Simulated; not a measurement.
Input, command and steps of a relaxation.

```yaml
crystal:
  lattice:
    - [8.2529857337, 0.0, 0.0]
    - [0.0, 4.4264181477, 2.4532601772]
    - [0.0, -4.4689128016, 2.5283698002]
  atoms:
    - { symbol: Si, position: [0.9375014767, 0.6687193318, 0.3399143982] }
    - { symbol: Si, position: [0.437476488, 0.3401659455, 0.6692131478] }
    - { symbol: Si, position: [0.5624985233, 0.6687193318, 0.3399143982] }
    - { symbol: Si, position: [0.062523512, 0.3401659455, 0.6692131478] }
    - { symbol: O, position: [0.0031592393, 0.5987045321, 0.5957935233] }
    - { symbol: O, position: [0.5444676881, 0.0330619417, 0.4697114648] }
    - { symbol: O, position: [0.25, 0.2568239815, 0.579021251] }
    - { symbol: O, position: [0.4585430016, 0.4711373288, 0.0303652022] }
    - { symbol: O, position: [0.75, 0.5736028486, 0.2649882663] }
    - { symbol: O, position: [0.0414569984, 0.4711373288, 0.0303652022] }
    - { symbol: O, position: [0.4968407607, 0.5987045321, 0.5957935233] }
    - { symbol: O, position: [0.9555323119, 0.0330619417, 0.4697114648] }
basis:
  ecutwfc: 420
kpoints:
  mp_grid: { grid: [4, 6, 6] }
hamiltonian:
  xc: lda
scf:
  occupations: { method: gaussian, width: 0.02 }
output:
  forces: true
  stress: true
  eigenvalues: true
relax:
  adjacent_minimum: "off"
  f_tol: 0.008
  max_steps: 40
```

```bash
dft run input.yaml --threads 2 --pin off --max-ram 5120MiB --backend cpu --events-out ev --progress --plain --runs-dir out
```

Computed with DFT LDA, scalar-relativistic, plane waves, PAW.

Of 5 frames 5 are shown, positions in Å and forces in eV/Å; the SCF threshold varies from step to step.

```xyz
12
Lattice="8.2530 0.0000 0.0000 0.0000 4.4264 2.4533 0.0000 -4.4689 2.5284" Properties=species:S:1:pos:R:3:forces:R:3 pbc="T T T" step=1 free_energy_over_end_meV_per_atom=1.34
Si    7.7372    1.4410    2.5000    0.2301   -0.2461   -0.0859
Si    3.6105   -1.4849    2.5265    0.1191   -0.0288    0.3358
Si    4.6423    1.4410    2.5000   -0.2301   -0.2461   -0.0859
Si    0.5160   -1.4849    2.5265   -0.1191   -0.0288    0.3358
O     0.0261   -0.0124    2.9752   -0.0597    0.1664   -0.1623
O     4.4935   -1.9528    1.2687   -0.0109   -0.0508    0.0168
O     2.0632   -1.4508    2.0940    0.0000   -0.0369    0.0486
O     3.7843    1.9498    1.2326    0.0586    0.1923   -0.1373
O     6.1897    1.3548    2.0772    0.0000   -0.0292    0.0172
O     0.3421    1.9498    1.2326   -0.0586    0.1923   -0.1373
O     4.1004   -0.0124    2.9752    0.0597    0.1664   -0.1623
O     7.8860   -1.9528    1.2687    0.0109   -0.0508    0.0168
12
Lattice="8.2530 0.0000 0.0000 0.0000 4.4264 2.4533 0.0000 -4.4689 2.5284" Properties=species:S:1:pos:R:3:forces:R:3 pbc="T T T" step=2 free_energy_over_end_meV_per_atom=0.87
Si    7.7383    1.4398    2.4983    0.1388   -0.1580   -0.0390
Si    3.6119   -1.4843    2.5288    0.0726   -0.0274    0.2038
Si    4.6411    1.4398    2.4983   -0.1388   -0.1580   -0.0390
Si    0.5146   -1.4843    2.5288   -0.0726   -0.0274    0.2038
O     0.0254   -0.0111    2.9720   -0.0349    0.1085   -0.1327
O     4.4924   -1.9554    1.2693   -0.0209   -0.0440    0.0173
O     2.0632   -1.4517    2.0988    0.0000   -0.0225    0.0499
O     3.7860    1.9526    1.2322    0.0541    0.1433   -0.0838
O     6.1897    1.3537    2.0769    0.0000   -0.0223    0.0188
O     0.3405    1.9526    1.2322   -0.0541    0.1433   -0.0838
O     4.1011   -0.0111    2.9720    0.0349    0.1085   -0.1327
O     7.8871   -1.9554    1.2693    0.0209   -0.0440    0.0173
12
Lattice="8.2530 0.0000 0.0000 0.0000 4.4264 2.4533 0.0000 -4.4689 2.5284" Properties=species:S:1:pos:R:3:forces:R:3 pbc="T T T" step=3 free_energy_over_end_meV_per_atom=0.03
Si    7.7387    1.4396    2.4972    0.0044   -0.0060    0.0048
Si    3.6123   -1.4847    2.5293   -0.0049   -0.0028    0.0044
Si    4.6408    1.4396    2.4972   -0.0044   -0.0060    0.0048
Si    0.5142   -1.4847    2.5293    0.0049   -0.0028    0.0044
O     0.0407   -0.0037    2.9437    0.0046   -0.0011   -0.0129
O     4.4970   -1.9744    1.2821    0.0051    0.0088    0.0078
O     2.0632   -1.4741    2.1030    0.0000    0.0027   -0.0039
O     3.7961    1.9822    1.2433    0.0109    0.0049    0.0071
O     6.1897    1.3414    2.0829    0.0000   -0.0103   -0.0184
O     0.3304    1.9822    1.2433   -0.0109    0.0049    0.0071
O     4.0858   -0.0037    2.9437   -0.0046   -0.0011   -0.0129
O     7.8825   -1.9744    1.2821   -0.0051    0.0088    0.0078
12
Lattice="8.2530 0.0000 0.0000 0.0000 4.4264 2.4533 0.0000 -4.4689 2.5284" Properties=species:S:1:pos:R:3:forces:R:3 pbc="T T T" step=4 free_energy_over_end_meV_per_atom=0.00
Si    7.7383    1.4401    2.4985    0.0060    0.0000    0.0021
Si    3.6113   -1.4850    2.5278    0.0019   -0.0024    0.0047
Si    4.6412    1.4401    2.4985   -0.0060    0.0000    0.0021
Si    0.5152   -1.4850    2.5278   -0.0019   -0.0024    0.0047
O     0.0513   -0.0004    2.9384   -0.0010    0.0011   -0.0026
O     4.5038   -1.9760    1.2864    0.0013    0.0017   -0.0005
O     2.0632   -1.4853    2.0964    0.0000    0.0015    0.0001
O     3.7983    1.9905    1.2475    0.0046    0.0006    0.0006
O     6.1897    1.3322    2.0837    0.0000   -0.0033   -0.0087
O     0.3282    1.9905    1.2475   -0.0046    0.0006    0.0006
O     4.0752   -0.0004    2.9384    0.0010    0.0011   -0.0026
O     7.8757   -1.9760    1.2864   -0.0013    0.0017   -0.0005
12
Lattice="8.2530 0.0000 0.0000 0.0000 4.4264 2.4533 0.0000 -4.4689 2.5284" Properties=species:S:1:pos:R:3:forces:R:3 pbc="T T T" step=5 free_energy_over_end_meV_per_atom=0.00
Si    7.7381    1.4401    2.4987    0.0002    0.0001    0.0000
Si    3.6115   -1.4851    2.5279   -0.0002   -0.0002    0.0005
Si    4.6414    1.4401    2.4987   -0.0002    0.0001    0.0000
Si    0.5150   -1.4851    2.5279    0.0002   -0.0002    0.0005
O     0.0516   -0.0002    2.9381    0.0003   -0.0006   -0.0002
O     4.5043   -1.9759    1.2865    0.0000    0.0003    0.0003
O     2.0632   -1.4858    2.0967    0.0000    0.0002   -0.0001
O     3.7990    1.9909    1.2476    0.0002    0.0004   -0.0004
O     6.1897    1.3312    2.0830    0.0000   -0.0002   -0.0003
O     0.3275    1.9909    1.2476   -0.0002    0.0004   -0.0004
O     4.0748   -0.0002    2.9381   -0.0003   -0.0006   -0.0002
O     7.8752   -1.9759    1.2865    0.0000    0.0003    0.0003
```

It took 3.1 min on 2 threads of Intel(R) Xeon(R) Processor @ 2.50GHz (Skylake/Cascade Lake), on a shared host, peak memory 0.66 GiB.